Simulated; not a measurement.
Runs of the program on GdNi. Symmetry: Cmcm, No. 63, orthorhombic system. Conventional cell: a = 3.778 Å, b = 10.365 Å, c = 4.221 Å, α = 90.00°, β = 90.00°, γ = 90.00°. Around Gd (site symmetry m2m) lie 7 Ni at 2.90 to 2.99 Å. Around Ni (site symmetry m2m) lie 2 Ni at 2.58 Å and 6 Gd at 2.90 to 2.92 Å.

```tsv
task	level	cell	smearing	points for each segment of the path	gap on the mesh (eV)	pressure (GPa)	moment (μB)	relaxed volume (Å³/atom)	largest force (eV/Å)
relaxation of cell and atoms	BLYP	relaxed	fermi-dirac 0.05 eV	-	-	0.0	(b)	21.57	-
relaxation of cell and atoms	revPBE	relaxed	fermi-dirac 0.05 eV	-	-	0.0	14.44	21.25	-
single point	PBE	as given	gaussian 0.012 eV	-	none	(a)	14.49	-	0.12
band structure	BLYP	as given	fermi-dirac 0.05 eV	14	none	3.3	14.29	-	(c)
```

Alike in all rows: potentials or basis built-in PAW; spin collinear, ferromagnetic start; k mesh 8 × 8 × 6; cutoff (eV) 420.

Q: Fill in the values left out.

A: (a) -0.2; (b) 14.28; (c) 0.18.

Caveats: spin-orbit coupling is left out, which moves the levels of the heavy elements; without U or exact exchange the f levels are misplaced, which can close gaps and shift moments and volumes; the PAW data sets come from PBE, with cores solved anew for the run's functional, which leaves a small shift of forces and pressure (some runs); the plane-wave basis is chosen anew once the cell has moved, so the energies of steps on either side of that aren't comparable (some runs).

A k mesh can miss the band edges, and the runs leave out spin-orbit coupling on Gd.

A gap of «none» marks a metal or a gap under the smearing width.

Wall-clock times with 4 atoms in the input: PBE single point, 23 s; BLYP band structure, 36 s; revPBE cell relaxation, 1.9 min; BLYP cell relaxation, 1.9 min. They ran on 2 threads of Intel Xeon Platinum 8488C (Sapphire Rapids). Launch command: `dft run input.yaml --threads 2 --pin off --max-ram 5632MiB --backend cpu --events-out ev --progress --plain --runs-dir out`. This isn't a like-for-like benchmark. The hosts were shared, and the program was a development build.
